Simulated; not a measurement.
## BP (F-43m), random displacements

The calculation used DFT PBE, scalar-relativistic, plane waves, PAW. The runs took a 420 eV cutoff, a Γ-centred 6×6×6 mesh and Gaussian smearing (0.05 eV). No spin polarisation. Energies are free energies at this smearing, counted from the undisturbed cell; pressure is positive in compression.

The starting cell (relaxed at this level):

```
B P
1.0
     4.54830    0.00000    0.00000
     0.00000   -4.54830    0.00000
     0.00000    0.00000   -4.54830
B P
4 4
Direct
  0.00000 0.00000 0.00000
  0.50000 0.50000 0.00000
  0.50000 0.00000 0.50000
  0.00000 0.50000 0.50000
  0.75000 0.75000 0.75000
  0.25000 0.25000 0.75000
  0.25000 0.75000 0.25000
  0.75000 0.25000 0.25000
```

The atoms are displaced (Å, in the unstrained cell):

| atom | ux | uy | uz |
| --- | --- | --- | --- |
| B1 | -0.030 | -0.033 | 0.214 |
| B2 | 0.251 | -0.030 | -0.098 |
| B3 | 0.150 | 0.233 | 0.105 |
| B4 | -0.229 | -0.100 | 0.227 |
| P5 | -0.038 | -0.114 | -0.311 |
| P6 | 0.060 | 0.006 | -0.134 |
| P7 | -0.092 | -0.014 | -0.043 |
| P8 | -0.072 | 0.051 | 0.041 |

The cell is not strained.

What are the energy change, the stress and the forces?

ΔE = 613.8 meV/atom; stress (xx, yy, zz, yz, xz, xy; compression positive) (10.89, 13.62, 6.99, -3.63, -2.86, -11.71) GPa.
| atom | Fx (eV/Å) | Fy | Fz |
| --- | --- | --- | --- |
| B1 | 3.73 | -2.55 | -5.22 |
| B2 | -6.03 | 0.95 | -0.16 |
| B3 | -1.95 | -1.83 | -2.21 |
| B4 | 1.53 | 0.66 | -3.72 |
| P5 | -1.40 | 2.66 | 7.80 |
| P6 | 0.92 | -1.65 | 3.83 |
| P7 | 0.94 | 0.24 | 1.30 |
| P8 | 2.25 | 1.52 | -1.63 |

Cost: 1 run of about 0.44 core-minutes, on Arm Neoverse V1 (shared hosts).